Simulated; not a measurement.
From the elastic tensor of AlGaN₂ at 3 GPa (stress–strain coefficients) to moduli and sound speeds

Computed with DFT PBE, scalar-relativistic, plane waves, PAW. Cutoff 420 eV, 12×12×6 k-points (Γ-centred), fixed occupations. No spin polarisation.

Symmetry: P3m1, No. 156, trigonal system. The conventional cell has a = 3.156 Å, b = 3.156 Å, c = 5.115 Å, α = 90.00°, β = 90.00°, γ = 120.00°. Al (site symmetry 3m) is surrounded by 4 N at 1.90 to 1.91 Å. Around Ga (site symmetry 3m) lie 4 N at 1.94 to 1.97 Å. N (site symmetry 3m) is surrounded by 3 Al at 1.91 Å and 1 Ga at 1.97 Å. N (site symmetry 3m) is surrounded by 1 Al at 1.90 Å and 3 Ga at 1.94 Å.

Relaxed-ion constants (GPa, on the Cartesian axes of the calculation):
C11 = 361.4, C12 = 133.2, C13 = 98.4, C14 = 2.1, C22 = 361.4, C23 = 98.4, C24 = -2.1, C33 = 379.8, C44 = 96.9, C55 = 96.9, C56 = 2.0, C66 = 114.1 GPa; the others vanish.

Density 4.694 g/cm³; 4 atoms in 44.12 Å³.

The values that follow are for a polycrystal of randomly turned grains, by Hill's mean where one number stands.

With S = C⁻¹: B_V = (C11+C22+C33+2(C12+C13+C23))/9, G_V = (C11+C22+C33−C12−C13−C23+3(C44+C55+C66))/15, 1/B_R = S11+S22+S33+2(S12+S13+S23), 15/G_R = 4(S11+S22+S33−S12−S13−S23)+3(S44+S55+S66); Hill is their mean. Then v_l = √((B+4G/3)/ρ), v_t = √(G/ρ), v_m = [(2/v_t³+1/v_l³)/3]^(−1/3) and Θ = (ħ/k_B)·v_m·(6π²n/V)^(1/3) for n atoms in the volume V; E = 9BG/(3B+G), ν = (3B−2G)/(2(3B+G)) and A^U = 5G_V/G_R + B_V/B_R − 6.

* Bulk modulus, Voigt / Reuss / Hill: 195.8 / 195.7 / 195.8 GPa
* Shear modulus, Voigt / Reuss / Hill: 113.1 / 110.7 / 111.9 GPa
* Young's modulus: 282 GPa
* Poisson ratio: 0.260
* Pugh ratio B/G: 1.75
* Universal anisotropy index: 0.11
* Longitudinal and transverse sound speeds: 8572 and 4882 m/s
* Debye temperature from the mean sound speed: 726 K

Whether AlGaN2 exists in this form wasn't checked.

Cost: 1 run of about 11 core-minutes, on Intel Xeon Platinum 8259CL (Skylake/Cascade Lake) (shared hosts).

AlGaN₂ comes out as a stiff solid with only weak elastic anisotropy, as expected for a tetrahedral network of short, polar-covalent sp³ bonds. The Voigt and Reuss bulk moduli almost coincide, so the anisotropy lies mainly in shear: C44 is 96.9 GPa against 114.1 GPa for C66, meaning that sliding the basal planes over one another is easier than distorting them in-plane.

The neighbour lists describe a wurtzite-like framework with alternating Al and Ga layers. This ordering removes the sixfold screw axis and so permits a nonzero C14, but its value of only 2.1 GPa shows that the response stays nearly hexagonal, probably because the two cations bond so similarly to nitrogen.

The Pugh ratio of 1.75 sits at the customary brittle–ductile borderline and is no evidence of ductility, since directional bonding hinders dislocation motion in such nitrides. With a single pressure computed, the tensor doesn't show how far compression contributes to the stiffness.
